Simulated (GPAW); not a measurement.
PtSe2 (Sudovikovite):

```
Pt Se
1.0
     3.72400    0.00000    0.00000
    -1.86200    3.22508    0.00000
     0.00000    0.00000    5.06200
Pt Se
1 2
Direct
  0.00000 0.00000 0.00000
  0.66667 0.33333 0.75000
  0.33333 0.66667 0.25000
```

```yaml
Program: GPAW 26.7.0
Task: relaxation of cell and atoms
Functional: PBE
Potentials_or_basis: GPAW PAW data sets (gpaw-data 1.2.1)
Cutoff: 600 eV
Basis: pw
k_mesh: 6 × 6 × 4
Occupations: fermi-dirac, width 0.05 eV
Spin: no spin polarisation
```

At the start: pressure 7.4 GPa; volume 20.27 Å³/atom.

Problem. Where does the relaxation end?

Solution. Over 18 steps the energy falls by 37.7 meV/atom and the volume is 26.17 Å³/atom (+29.1 %); space group P-3m1 (No. 164, to 0.05 Å).

The path:
```tsv
step	energy change (eV)	largest force (eV/Å)	pressure (GPa)	volume (Å³)
1	0.0000	0.6119	7.40	60.80
2	-0.0402	0.3451	4.92	61.61
3	-0.0723	0.0994	0.77	63.24
4	-0.0733	0.1298	0.38	63.46
5	-0.0749	0.1465	-0.09	63.84
6	-0.0769	0.1212	-0.38	64.30
7	-0.0786	0.0554	-0.30	64.61
8	-0.0794	0.0025	-0.04	64.67
9	-0.0800	0.0284	0.18	64.67
10	-0.0811	0.0664	0.50	64.72
11	-0.0836	0.1143	0.92	65.00
12	-0.0880	0.1599	1.32	65.81
13	-0.0945	0.1357	1.33	67.24
14	-0.1049	0.1209	1.27	71.08
15	-0.1099	0.0501	0.72	73.79
16	-0.1126	0.0041	0.16	76.36
17	-0.1131	0.0095	0.06	78.01
18	-0.1132	0.0003	0.00	78.51
```

Final structure:
```
Pt Se
1.0
     3.75364    0.00000    0.00000
    -1.87682    3.25074    0.00000
     0.00000    0.00000    6.43402
Pt Se
1 2
Direct
  0.00000 0.00000 0.00000
  0.66667 0.33333 0.79697
  0.33333 0.66667 0.20303
```

Caveat: the real-space grid changes only in steps as the cell moves; the volume moved by over 15 % at a fixed basis, so the end points are rough; this functional lacks dispersion, which binds the layers, so the pressure and a relaxed spacing across them are unreliable, and here the layers came unbound; the volume moved by +29 % from the deposited cell, more than functionals usually miss.

The PBE cell relaxation behind this (3 atoms in its input) needed 9.8 min on one thread of Arm Neoverse V1. The host was shared, so the time is rough.
